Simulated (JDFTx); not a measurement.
HgS:

```
Hg S
1.0
     0.00000    2.92585    2.92585
     2.92585    0.00000    2.92585
     2.92585    2.92585    0.00000
Hg S
1 1
Direct
  0.00000 0.00000 0.00000
  0.75000 0.75000 0.75000
```

Measurements of this composition are mostly on another form, of space group No. 152.

Below is the output of JDFTx 1.7.0 (patched build) for this cell. Logs are shortened: lines on timing, memory, paths and dates and some standing lists are left out, and cuts for length are marked.

```text
*************** JDFTx 1.7.0 (patched build) ***************

Input parsed successfully to the following command list (including defaults):
[... the input with its defaults ...]

---------- Setting up symmetries ----------

Found 48 point-group symmetries of the bravais lattice
Found 24 space-group symmetries with basis
Applied RMS atom displacement 0 bohrs to make symmetries exact.

---------- Initializing the Grid ----------
R =
[            0      5.52906      5.52906  ]
[      5.52906            0      5.52906  ]
[      5.52906      5.52906            0  ]
unit cell volume = 338.051
G =
[  -0.568197   0.568197   0.568197  ]
[   0.568197  -0.568197   0.568197  ]
[   0.568197   0.568197  -0.568197  ]
Minimum fftbox size, Smin = [  56  56  56  ]
Chosen fftbox size, S = [  56  56  56  ]

---------- Initializing tighter grid for wavefunction operations ----------
R =
[            0      5.52906      5.52906  ]
[      5.52906            0      5.52906  ]
[      5.52906      5.52906            0  ]
unit cell volume = 338.051
G =
[  -0.568197   0.568197   0.568197  ]
[   0.568197  -0.568197   0.568197  ]
[   0.568197   0.568197  -0.568197  ]
Minimum fftbox size, Smin = [  40  40  40  ]
Chosen fftbox size, S = [  40  40  40  ]

---------- Exchange Correlation functional ----------
Initalized Slater LDA exchange.
Initalized Perdew-Wang LDA correlation.

---------- Setting up pseudopotentials ----------
Width of ionic core gaussian charges (only for fluid interactions / plotting) set to 0

Reading pseudopotential file 'pseudo/Hg.upf':
  'Hg' pseudopotential, 'SLA  PW   NOGX NOGC' functional
  Generated using ONCVPSP code by D. R. Hamann
  20 valence electrons, 4 orbitals, 7 projectors, 1001 radial grid points, with lMax = 3
    5S    l: 0   occupation:  2.0   eigenvalue: -4.356959
    5P    l: 1   occupation:  6.0   eigenvalue: -2.453404
[... 54 lines left out ...]
	FillingsUpdate:  mu: +0.296950321  nElectrons: 26.000000
SCF: Cycle:  2   F: -166.752176322059114   dF: -6.965e-04   |Residual|: 9.339e-03   |deigs|: 2.934e-03
	FillingsUpdate:  mu: +0.297425115  nElectrons: 26.000000
SCF: Cycle:  3   F: -166.752195378602948   dF: -1.906e-05   |Residual|: 2.785e-03   |deigs|: 9.246e-04
	FillingsUpdate:  mu: +0.297742753  nElectrons: 26.000000
SCF: Cycle:  4   F: -166.752198352125561   dF: -2.974e-06   |Residual|: 5.150e-04   |deigs|: 5.161e-04
	FillingsUpdate:  mu: +0.297813920  nElectrons: 26.000000
SCF: Cycle:  5   F: -166.752198814153957   dF: -4.620e-07   |Residual|: 2.294e-04   |deigs|: 2.177e-04
	FillingsUpdate:  mu: +0.297831830  nElectrons: 26.000000
SCF: Cycle:  6   F: -166.752198983667881   dF: -1.695e-07   |Residual|: 5.231e-05   |deigs|: 1.475e-04
	FillingsUpdate:  mu: +0.297824666  nElectrons: 26.000000
SCF: Cycle:  7   F: -166.752199041046282   dF: -5.738e-08   |Residual|: 3.251e-05   |deigs|: 1.396e-04
	FillingsUpdate:  mu: +0.297827007  nElectrons: 26.000000
SCF: Cycle:  8   F: -166.752199063997722   dF: -2.295e-08   |Residual|: 1.564e-05   |deigs|: 1.186e-04
	FillingsUpdate:  mu: +0.297829934  nElectrons: 26.000000
SCF: Cycle:  9   F: -166.752199072672113   dF: -8.674e-09   |Residual|: 8.299e-06   |deigs|: 9.548e-05
	FillingsUpdate:  mu: +0.297830340  nElectrons: 26.000000
SCF: Cycle: 10   F: -166.752199076656382   dF: -3.984e-09   |Residual|: 5.951e-06   |deigs|: 1.491e-04
	FillingsUpdate:  mu: +0.297829389  nElectrons: 26.000000
SCF: Cycle: 11   F: -166.752199078092190   dF: -1.436e-09   |Residual|: 3.952e-06   |deigs|: 9.331e-05
	FillingsUpdate:  mu: +0.297829435  nElectrons: 26.000000
SCF: Cycle: 12   F: -166.752199078761606   dF: -6.694e-10   |Residual|: 4.261e-06   |deigs|: 7.529e-05
	FillingsUpdate:  mu: +0.297829422  nElectrons: 26.000000
SCF: Cycle: 13   F: -166.752199079012911   dF: -2.513e-10   |Residual|: 5.997e-06   |deigs|: 5.872e-05
SCF: Converged (|Delta E|<1.000000e-09 for 2 iters).

Setting wave functions to eigenvectors of Hamiltonian
Converging empty states (this may take a while): |deigs|: 4.963e-04

# Stress tensor in Cartesian coordinates [Eh/a0^3]:
[  5.19106e-05            0            0  ]
[            0  5.19106e-05            0  ]
[            0            0  5.19106e-05  ]

# Ionic positions in lattice coordinates:
ion Hg   0.000000000000000   0.000000000000000   0.000000000000000 1
ion S   0.750000000000000   0.750000000000000   0.750000000000000 1

# Forces in Cartesian coordinates:
force Hg   0.000000000000000   0.000000000000000  -0.000000000000000 1
force S   0.000000000000000   0.000000000000000   0.000000000000000 1

# Energy components:
   Eewald =      -99.0885614760627504
       EH =       52.9132881591032387
     Eloc =     -159.8694300529087968
      Enl =        7.3313029735631288
      Exc =      -30.6129212882151158
 Exc_core =       11.0383360742638938
       KE =       51.5358089990129784
-------------------------------------
     Etot =     -166.7521766112434136
       TS =        0.0000224677694832
-------------------------------------
        F =     -166.7521990790129109

IonicMinimize: Iter:   0  F: -166.752199079012911  |grad|_K:  1.976e-35
IonicMinimize: Converged (|grad|_K<1.000000e-04).

#--- Lowdin population analysis ---
# oxidation-state Hg +1.104
# oxidation-state S -0.882

Dumping 'run.eigStats' ...
	eMin: -3.916522 at state 1 ( [ +0.000000 +0.000000 +0.125000 ] spin 0 )
	HOMO: +0.295756 at state 0 ( [ +0.000000 +0.000000 +0.000000 ] spin 0 )
	mu  : +0.297830
	LUMO: +0.320433 at state 1 ( [ +0.000000 +0.000000 +0.125000 ] spin 0 )
	eMax: +0.751736 at state 28 ( [ +0.250000 +0.500000 -0.250000 ] spin 0 )
	HOMO-LUMO gap: +0.024678
	Optical gap  : +0.030365 at state 1 ( [ +0.000000 +0.000000 +0.125000 ] spin 0 )
Done!
[note: the HOMO, LUMO and gaps printed at the end count levels as full or empty at half filling, so they show a gap where a level is partly filled]
[note: the Lowdin charges miss the electrons that lie outside the files' atomic orbitals]
```

Task: What input gives this log?

Result: Single point with LDA, no spin polarisation. The files as run (others can give the same):

HgS.in
```
lattice \
    0.0000000000     2.9258500000     2.9258500000 \
    2.9258500000     0.0000000000     2.9258500000 \
    2.9258500000     2.9258500000     0.0000000000
latt-scale 1.889726124626 1.889726124626 1.889726124626
coords-type Lattice
ion Hg     0.0000000000     0.0000000000     0.0000000000 1
ion S      0.7500000000     0.7500000000     0.7500000000 1

ion-species pseudo/Hg.upf
ion-species pseudo/S.upf
elec-cutoff 30 240
elec-ex-corr lda-PW
kpoint-folding 8 8 8
elec-smearing Fermi 0.0018374661
elec-n-bands 19
electronic-SCF nIterations 100 energyDiffThreshold 1e-09
electronic-minimize nIterations 30 energyDiffThreshold 1e-7
converge-empty-states yes
forces-output-coords Cartesian

dump-name run.$VAR
dump End Ecomponents EigStats BandEigs Kpoints Forces Stress ElecDensity Dtot KEdensity
```

Potentials or basis: PseudoDojo-SR-LDA-0.4.1-standard.
The run is started by
```bash
$ jdftx -c 1 -i HgS.in -o HgS.out
```

Cost: the LDA single point behind this (2 atoms in its input) took 65 s on one thread of Arm Neoverse V2. The host was shared with other jobs.
